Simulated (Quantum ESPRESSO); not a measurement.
YSb: zone-centre phonons under several settings

```xyz
2
Lattice="0.0000 3.0950 3.0950 3.0950 0.0000 3.0950 3.0950 3.0950 0.0000" Properties=species:S:1:pos:R:3 pbc="T T T"
Sb    0.0000    0.0000    0.0000
Y     3.0950    3.0950    3.0950
```

All runs used Quantum ESPRESSO 7.5; k mesh 7 × 7 × 7; given cell, atoms relaxed; no spin polarisation; occupations cold, width 0.2 eV.

```csv
level,potentials,cutoff (eV),pressure (GPa)
PBE,GBRV 1.5 PBE,612,0.3
PBE,JTH 2.0 PBE,707,0.3
PBE,SG15 PBE 1.2,952,?
PBE,SPMS 1.0 PBE,952,0.5
PBE,SSSP 1.3 efficiency PBE,748,0.4
PBE,unnamed-code NC SR PBE,1088,0.5
PBE,PseudoDojo 0.4.1 SR PBE standard,1088,0.4
```

**Question.** What stands in the row left open?

**Answer.** Pressure 0.5 GPa.

Run times: 7 timed runs behind this (PBE phonon) took 2.4 to 4.9 min of wall time each (median 3.3 min), on 4 MPI ranks of Intel Xeon Platinum 8175M (Skylake/Cascade Lake). The hosts were shared with other jobs, which can slow a run.
